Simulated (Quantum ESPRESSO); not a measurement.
# SrFeO3 (Pm-3m) in Quantum ESPRESSO: further runs

Runs on SrFeO3. Level: PBEsol. Tasks: single point, equation of state.

Program: Quantum ESPRESSO 7.5. These are calculated values, not measurements. Logs are shortened: lines on timing, memory, paths and dates and some standing lists are left out, and cuts for length are marked.

## 1. Starting point

It takes space group Pm-3m (No. 221, cubic). The conventional cell has a = 3.829 Å, b = 3.829 Å, c = 3.829 Å, α = 90.00°, β = 90.00°, γ = 90.00°. Around Sr (site symmetry m-3m) lie 12 O at 2.71 Å. Fe (site symmetry m-3m) is surrounded by 6 O at 1.91 Å. O (site symmetry 4/mmm) is surrounded by 2 Fe at 1.91 Å.

The cell is a database's computed one.

## 2. Single point, PBEsol, collinear spin, ferromagnetic start, 10.55 Å³/atom

Contents of pw.in:

```
&CONTROL
  calculation = 'scf'
  prefix = 'pwscf'
  outdir = './tmp'
  pseudo_dir = './pseudo'
  tstress = .true.
  disk_io = 'nowf'
/
&SYSTEM
  ibrav = 0
  nat = 5
  ntyp = 3
  ecutwfc = 56
  ecutrho = 448
  nbnd = 34
  occupations = 'smearing'
  smearing = 'fd'
  degauss = 0.00367493
  nspin = 2
  starting_magnetization(1) = 0
  starting_magnetization(2) = 0.1875
  starting_magnetization(3) = 0
/
&ELECTRONS
  conv_thr = 1d-09
  electron_maxstep = 120
  mixing_beta = 0.3
/
ATOMIC_SPECIES
Sr    87.6200 sr_pbesol_v1.uspp.F.UPF
Fe    55.8450 fe_pbesol_v1.5.uspp.F.UPF
O     15.9990 o_pbesol_v1.2.uspp.F.UPF
CELL_PARAMETERS angstrom
   3.7506528048    0.0000000000    0.0000000000
   0.0000000000    3.7506528048    0.0000000000
   0.0000000000    0.0000000000    3.7506528048
ATOMIC_POSITIONS crystal
Sr     0.0000000000    0.0000000000    0.0000000000
Fe     0.5000000000    0.5000000000    0.5000000000
O      0.5000000000    0.5000000000    0.0000000000
O      0.5000000000    0.0000000000    0.5000000000
O      0.0000000000    0.5000000000    0.5000000000
K_POINTS automatic
7 7 7 0 0 0
```

Potentials or basis: GBRV 1.5 PBEsol.

The run is started by

```console
OMP_NUM_THREADS=1 mpirun -n 2 pw.x -nk 2 -in pw.in > pw.out
```

pw.out:

```text
This program is part of the open-source Quantum ESPRESSO suite
     for quantum simulation of materials; please cite
[... 6 lines left out ...]
     using ibrav=0 with symmetry is DISCOURAGED, use correct ibrav instead

     K-points division:     npool     =       2
     Subspace diagonalization in iterative solution of the eigenvalue problem:
     a serial algorithm will be used

     G-vector sticks info
     --------------------
     sticks:   dense  smooth     PW     G-vecs:    dense   smooth      PW
     Sum        1789     885    261                57243    20197    3239

     Using Slab Decomposition

     bravais-lattice index     =            0
     lattice parameter (alat)  =       7.0877  a.u.
     unit-cell volume          =     356.0551 (a.u.)^3
     number of atoms/cell      =            5
     number of atomic types    =            3
     number of electrons       =        44.00
     number of Kohn-Sham states=           34
     kinetic-energy cutoff     =      56.0000  Ry
     charge density cutoff     =     448.0000  Ry
     scf convergence threshold =      1.0E-09
     mixing beta               =       0.3000
     number of iterations used =            8  plain     mixing
     Exchange-correlation= SLA  PW   PSX  PSC
                           (   1   4  10   8   0   0   0)

     celldm(1)=   7.087707  celldm(2)=   0.000000  celldm(3)=   0.000000
     celldm(4)=   0.000000  celldm(5)=   0.000000  celldm(6)=   0.000000

     crystal axes: (cart. coord. in units of alat)
               a(1) = (   1.000000   0.000000   0.000000 )
               a(2) = (   0.000000   1.000000   0.000000 )
               a(3) = (   0.000000   0.000000   1.000000 )

     reciprocal axes: (cart. coord. in units 2 pi/alat)
               b(1) = (  1.000000  0.000000  0.000000 )
               b(2) = (  0.000000  1.000000  0.000000 )
               b(3) = (  0.000000  0.000000  1.000000 )

     PseudoPot. # 1 for Sr read from file:
     sr_pbesol_v1.uspp.F.UPF
     Pseudo is Ultrasoft + core correction, Zval = 10.0
     Generated by new atomic code, or converted to UPF format
     Using radial grid of  883 points,  6 beta functions with:
                l(1) =   0
                l(2) =   0
                l(3) =   1
                l(4) =   1
                l(5) =   2
                l(6) =   2
     Q(r) pseudized with  6 coefficients,  rinner =    1.400   1.400   1.400
                                                       1.400   1.400

     PseudoPot. # 2 for Fe read from file:
     fe_pbesol_v1.5.uspp.F.UPF
     Pseudo is Ultrasoft + core correction, Zval = 16.0
     Generated by new atomic code, or converted to UPF format
     Using radial grid of  861 points,  6 beta functions with:
[... 33 lines left out ...]
     48 Sym. Ops., with inversion, found

   Cartesian axes

     site n.     atom                  positions (alat units)
         1        Sr     tau(   1) = (   0.0000000   0.0000000   0.0000000  )
         2        Fe     tau(   2) = (   0.5000000   0.5000000   0.5000000  )
         3        O      tau(   3) = (   0.5000000   0.5000000   0.0000000  )
         4        O      tau(   4) = (   0.5000000   0.0000000   0.5000000  )
         5        O      tau(   5) = (   0.0000000   0.5000000   0.5000000  )

     number of k points=    20  Fermi-Dirac smearing, width (Ry)=  0.0037
                       cart. coord. in units 2pi/alat
        k(    1) = (   0.0000000   0.0000000   0.0000000), wk =   0.0029155
        k(    2) = (   0.0000000   0.0000000   0.1428571), wk =   0.0174927
        k(    3) = (   0.0000000   0.0000000   0.2857143), wk =   0.0174927
        k(    4) = (   0.0000000   0.0000000   0.4285714), wk =   0.0174927
        k(    5) = (   0.0000000   0.1428571   0.1428571), wk =   0.0349854
        k(    6) = (   0.0000000   0.1428571   0.2857143), wk =   0.0699708
[... 12 lines left out ...]
        k(   19) = (   0.2857143   0.4285714   0.4285714), wk =   0.0699708
        k(   20) = (   0.4285714   0.4285714   0.4285714), wk =   0.0233236

     Dense  grid:    57243 G-vectors     FFT dimensions: (  48,  48,  48)

     Smooth grid:    20197 G-vectors     FFT dimensions: (  36,  36,  36)

     Check: negative core charge=   -0.000015
     Generating pointlists ...
     new r_m :   0.2917 (alat units)  2.0674 (a.u.) for type    1
     new r_m :   0.2063 (alat units)  1.4618 (a.u.) for type    2
     new r_m :   0.2063 (alat units)  1.4618 (a.u.) for type    3

     Initial potential from superposition of free atoms

     starting charge      42.9692, renormalised to      44.0000

     negative rho (up, down):  3.219E-02 3.220E-02
     Starting wfcs are   38 randomized atomic wfcs

     Self-consistent Calculation

     iteration #  1     ecut=    56.00 Ry     beta= 0.30
     Davidson diagonalization with overlap
     ethr =  1.00E-02,  avg # of iterations =  4.0

     negative rho (up, down):  3.191E-02 3.190E-02
[... 127 lines left out ...]
     iteration # 12     ecut=    56.00 Ry     beta= 0.30
     Davidson diagonalization with overlap
     ethr =  6.12E-11,  avg # of iterations =  3.4

     negative rho (up, down):  3.267E-02 3.259E-02

     Magnetic moment per site  (integrated on atomic sphere of radius R)
     atom   1 (R=0.292)  charge=  7.4635  magn=  0.0116
     atom   2 (R=0.206)  charge= 12.7683  magn=  2.4604
     atom   3 (R=0.206)  charge=  5.1785  magn=  0.1434
     atom   4 (R=0.206)  charge=  5.1785  magn=  0.1434
     atom   5 (R=0.206)  charge=  5.1785  magn=  0.1434

     End of self-consistent calculation

 ------ SPIN UP ------------

          k = 0.0000 0.0000 0.0000 (  2517 PWs)   bands (ev):

   -77.9091 -44.0385 -44.0385 -44.0385 -20.8092  -7.2232  -5.5727  -5.5727
    -2.8897  -2.8897  -2.8897   7.0048   7.0048   7.0048   8.3207   8.3207
     8.3207   9.6937   9.6937   9.6937   9.9526   9.9526  10.5855  10.5855
    10.5855  16.8600  16.8600  18.4954  19.7898  19.7898  19.7898  23.4086
    29.1897  29.1897
[... 147 lines left out ...]
   -77.9094 -44.0399 -44.0399 -44.0399 -20.6955  -5.9005  -5.7228  -5.7228
    -3.2442  -3.2442  -3.1164   4.5241   5.1677   5.1677   6.1705   6.2786
     6.2786  10.8372  10.8372  10.9312  10.9424  10.9797  10.9797  14.8532
    14.8532  18.9760  19.0323  19.0323  21.6996  21.6996  22.9381  26.4834
    26.8100  26.8100

 ------ SPIN DOWN ----------

          k = 0.0000 0.0000 0.0000 (  2517 PWs)   bands (ev):

   -74.5507 -40.7887 -40.7887 -40.7887 -20.7960  -6.9543  -5.2520  -5.2520
    -2.8704  -2.8704  -2.8704   7.2178   7.2178   7.2178  10.0625  10.0625
    10.0625  10.8493  10.8493  10.8493  11.1182  11.1182  11.1182  12.5877
    12.5877  16.9601  16.9601  18.6592  19.9598  19.9598  19.9598  24.2826
    29.4609  29.4609
[... 147 lines left out ...]
   -74.5509 -40.7911 -40.7911 -40.7911 -20.6840  -5.6307  -5.4424  -5.4424
    -3.2100  -3.2100  -3.0757   4.7563   6.2712   6.2712   7.1631   7.3017
     7.3017  11.2372  11.2372  11.3453  13.3051  13.3230  13.3230  16.5830
    16.5830  19.0584  19.1181  19.1181  21.7514  21.7514  23.0122  26.7347
    27.0410  27.0410

     the Fermi energy is    11.9431 ev

!    total energy              =    -417.27312331 Ry
     estimated scf accuracy    <          5.0E-10 Ry
     smearing contrib. (-TS)   =      -0.00081196 Ry
     internal energy E=F+TS    =    -417.27231135 Ry

     The total energy is F=E-TS. E is the sum of the following terms:
     one-electron contribution =    -194.24564490 Ry
     hartree contribution      =     122.93208608 Ry
     xc contribution           =     -68.87124533 Ry
     ewald contribution        =    -277.08750720 Ry

     total magnetization       =     3.21 Bohr mag/cell
     absolute magnetization    =     3.30 Bohr mag/cell

     convergence has been achieved in  12 iterations

     Computing stress (Cartesian axis) and pressure

     negative rho (up, down):  3.267E-02 3.259E-02
          total   stress  (Ry/bohr**3)                   (kbar)     P=       44.28
   0.00030102   0.00000000   0.00000000           44.28        0.00        0.00
   0.00000000   0.00030102   0.00000000            0.00       44.28        0.00
   0.00000000   0.00000000   0.00030102            0.00        0.00       44.28

=------------------------------------------------------------------------------=
   JOB DONE.
=------------------------------------------------------------------------------=
```

It took 26 s on 2 MPI ranks of Intel Xeon 6975P-C (Granite Rapids), shared host; peak memory 0.4 GiB.

Results:

```
Free energy                                           : -5677.2901 eV
Pressure                                              : 4.4 GPa
Band gap on the k mesh                                : none (metal or under the smearing width)
Net moment                                            : 3.21 μB per cell
Absolute moment                                       : 3.30 μB per cell
Site moments                                          : Sr +0.01; Fe +2.46; O +0.14 μB
Valence electrons inside the program's atomic spheres : Sr 7.46; Fe 12.77; O 5.18
```

Caveat: a cell with one magnetic atom can't hold antiferromagnetic order, which such compounds often take; semilocal functionals often make such compounds metallic where correlation or magnetic order opens a gap, which also shifts bond lengths.

## 3. Single point, PBEsol, collinear spin, ferromagnetic start, 10.78 Å³/atom

pw.in: that of step 2 with these lines changed.

```diff
@@ -33,5 +33,5 @@
 CELL_PARAMETERS angstrom
-   3.7506528048    0.0000000000    0.0000000000
-   0.0000000000    3.7506528048    0.0000000000
-   0.0000000000    0.0000000000    3.7506528048
+   3.7770667230    0.0000000000    0.0000000000
+   0.0000000000    3.7770667230    0.0000000000
+   0.0000000000    0.0000000000    3.7770667230
 ATOMIC_POSITIONS crystal
```

Potentials or basis: GBRV 1.5 PBEsol.

The run is started by

```console
OMP_NUM_THREADS=1 mpirun -n 2 pw.x -nk 2 -in pw.in > pw.out
```

Wall time 30 s (2 MPI ranks of Intel Xeon 6975P-C (Granite Rapids), shared host); peak memory 0.4 GiB.

It converged, with:

| Item | Value |
| --- | --- |
| Free energy | -5677.3080 eV |
| Pressure | 0.5 GPa |
| Band gap on the k mesh | none (metal or under the smearing width) |
| Net moment | 3.24 μB per cell |
| Absolute moment | 3.34 μB per cell |
| Site moments | Sr +0.01; Fe +2.50; O +0.14 μB |
| Valence electrons inside the program's atomic spheres | Sr 7.49; Fe 12.80; O 5.20 |

Caveat: a cell with one magnetic atom can't hold antiferromagnetic order, which such compounds often take; semilocal functionals often make such compounds metallic where correlation or magnetic order opens a gap, which also shifts bond lengths.

## 4. Single point, PBEsol, collinear spin, ferromagnetic start, 11.00 Å³/atom

pw.in: that of step 3 with these lines changed.

```diff
@@ -33,5 +33,5 @@
 CELL_PARAMETERS angstrom
-   3.7770667230    0.0000000000    0.0000000000
-   0.0000000000    3.7770667230    0.0000000000
-   0.0000000000    0.0000000000    3.7770667230
+   3.8031162822    0.0000000000    0.0000000000
+   0.0000000000    3.8031162822    0.0000000000
+   0.0000000000    0.0000000000    3.8031162822
 ATOMIC_POSITIONS crystal
```

The run is started by

```console
OMP_NUM_THREADS=1 mpirun -n 2 pw.x -nk 2 -in pw.in > pw.out
```

Wall time 30 s (2 MPI ranks of Intel Xeon 6975P-C (Granite Rapids), shared host); peak memory 0.4 GiB.

It converged, with:

```
Free energy                                           : -5677.3008 eV
Pressure                                              : -2.7 GPa
Band gap on the k mesh                                : none (metal or under the smearing width)
Net moment                                            : 3.33 μB per cell
Absolute moment                                       : 3.42 μB per cell
Site moments                                          : Sr +0.01; Fe +2.58; O +0.15 μB
Valence electrons inside the program's atomic spheres : Sr 7.51; Fe 12.83; O 5.22
```

Caveat: a cell with one magnetic atom can't hold antiferromagnetic order, which such compounds often take; semilocal functionals often make such compounds metallic where correlation or magnetic order opens a gap, which also shifts bond lengths.

## 5. Single point, PBEsol, collinear spin, ferromagnetic start, 11.23 Å³/atom

pw.in: that of step 4 with these lines changed.

```diff
@@ -33,5 +33,5 @@
 CELL_PARAMETERS angstrom
-   3.8031162822    0.0000000000    0.0000000000
-   0.0000000000    3.8031162822    0.0000000000
-   0.0000000000    0.0000000000    3.8031162822
+   3.8288137933    0.0000000000    0.0000000000
+   0.0000000000    3.8288137933    0.0000000000
+   0.0000000000    0.0000000000    3.8288137933
 ATOMIC_POSITIONS crystal
```

The run is started by

```console
OMP_NUM_THREADS=1 mpirun -n 2 pw.x -nk 2 -in pw.in > pw.out
```

Wall time 34 s (2 MPI ranks of Intel Xeon 6975P-C (Granite Rapids), shared host); peak memory 0.44 GiB.

Results (log left out):

| Property | Result |
| --- | --- |
| Free energy | -5677.2759 eV |
| Pressure | -4.5 GPa |
| Band gap on the k mesh | none (metal or under the smearing width) |
| Net moment | 3.60 μB per cell |
| Absolute moment | 3.66 μB per cell |
| Site moments | Sr +0.01; Fe +2.77; O +0.16 μB |
| Valence electrons inside the program's atomic spheres | Sr 7.53; Fe 12.85; O 5.24 |

Caveat: a cell with one magnetic atom can't hold antiferromagnetic order, which such compounds often take; semilocal functionals often make such compounds metallic where correlation or magnetic order opens a gap, which also shifts bond lengths.

## 6. Single point, PBEsol, collinear spin, ferromagnetic start, 11.45 Å³/atom

pw.in: that of step 5 with these lines changed.

```diff
@@ -33,5 +33,5 @@
 CELL_PARAMETERS angstrom
-   3.8288137933    0.0000000000    0.0000000000
-   0.0000000000    3.8288137933    0.0000000000
-   0.0000000000    0.0000000000    3.8288137933
+   3.8541709150    0.0000000000    0.0000000000
+   0.0000000000    3.8541709150    0.0000000000
+   0.0000000000    0.0000000000    3.8541709150
 ATOMIC_POSITIONS crystal
```

Potentials or basis: GBRV 1.5 PBEsol.

The run is started by

```console
OMP_NUM_THREADS=1 mpirun -n 2 pw.x -nk 2 -in pw.in > pw.out
```

Run time: 37 s. Hardware: 2 MPI ranks of Intel Xeon 6975P-C (Granite Rapids), shared host; peak memory 0.42 GiB.

The run converged. Its results:

* Free energy: -5677.2385 eV
* Pressure: -6.7 GPa
* Band gap on the k mesh: none (metal or under the smearing width)
* Net moment: 3.76 μB per cell
* Absolute moment: 3.81 μB per cell
* Site moments: Sr +0.01; Fe +2.88; O +0.18 μB
* Valence electrons inside the program's atomic spheres: Sr 7.55; Fe 12.87; O 5.26

Caveat: a cell with one magnetic atom can't hold antiferromagnetic order, which such compounds often take; semilocal functionals often make such compounds metallic where correlation or magnetic order opens a gap, which also shifts bond lengths.

## 7. Single point, PBEsol, collinear spin, ferromagnetic start, 11.67 Å³/atom

pw.in: that of step 6 with these lines changed.

```diff
@@ -33,5 +33,5 @@
 CELL_PARAMETERS angstrom
-   3.8541709150    0.0000000000    0.0000000000
-   0.0000000000    3.8541709150    0.0000000000
-   0.0000000000    0.0000000000    3.8541709150
+   3.8791987002    0.0000000000    0.0000000000
+   0.0000000000    3.8791987002    0.0000000000
+   0.0000000000    0.0000000000    3.8791987002
 ATOMIC_POSITIONS crystal
```

The run is started by

```console
OMP_NUM_THREADS=1 mpirun -n 2 pw.x -nk 2 -in pw.in > pw.out
```

Run time: 35 s. Hardware: 2 MPI ranks of Intel Xeon 6975P-C (Granite Rapids), shared host; peak memory 0.42 GiB.

It converged, with:

```yaml
Free_energy: -5677.1838 eV
Pressure: -9.2 GPa
Band_gap_on_the_k_mesh: none (metal or under the smearing width)
Net_moment: 3.80 μB per cell
Absolute_moment: 3.85 μB per cell
Site_moments: Sr +0.01; Fe +2.92; O +0.18 μB
Valence_electrons_inside_the_program's_atomic_spheres: Sr 7.57; Fe 12.90; O 5.28
```

Caveat: a cell with one magnetic atom can't hold antiferromagnetic order, which such compounds often take; semilocal functionals often make such compounds metallic where correlation or magnetic order opens a gap, which also shifts bond lengths.

## 8. Single point, PBEsol, collinear spin, ferromagnetic start, 11.90 Å³/atom

pw.in: that of step 7 with these lines changed.

```diff
@@ -33,5 +33,5 @@
 CELL_PARAMETERS angstrom
-   3.8791987002    0.0000000000    0.0000000000
-   0.0000000000    3.8791987002    0.0000000000
-   0.0000000000    0.0000000000    3.8791987002
+   3.9039076383    0.0000000000    0.0000000000
+   0.0000000000    3.9039076383    0.0000000000
+   0.0000000000    0.0000000000    3.9039076383
 ATOMIC_POSITIONS crystal
```

The run is started by

```console
OMP_NUM_THREADS=1 mpirun -n 2 pw.x -nk 2 -in pw.in > pw.out
```

It took 32 s on 2 MPI ranks of Intel Xeon 6975P-C (Granite Rapids), shared host; peak memory 0.42 GiB.

The run converged. Its results:

```yaml
Free_energy: -5677.1118 eV
Pressure: -11.6 GPa
Band_gap_on_the_k_mesh: none (metal or under the smearing width)
Net_moment: 3.82 μB per cell
Absolute_moment: 3.87 μB per cell
Site_moments: Sr +0.01; Fe +2.95; O +0.17 μB
Valence_electrons_inside_the_program's_atomic_spheres: Sr 7.59; Fe 12.92; O 5.30
```

Caveat: a cell with one magnetic atom can't hold antiferromagnetic order, which such compounds often take; semilocal functionals often make such compounds metallic where correlation or magnetic order opens a gap, which also shifts bond lengths.

## 9. Equation of state, PBEsol, collinear spin, ferromagnetic start

Potentials or basis: GBRV 1.5 PBEsol.

This step only gathers the single runs of the series.

Results:

```
Equilibrium volume                      : 10.83 Å³/atom
Bulk modulus                            : 135 GPa
Pressure derivative of the bulk modulus : 3.2 (rough: it moves with the points fitted)
```

Energy against volume, from the lowest point:
```
volume (Å³/atom)  energy (meV/atom)
          10.552               3.59
          10.777               0.00
          11.001               1.46
          11.226               6.42
          11.450              13.91
          11.675              24.84
          11.899              39.24
```
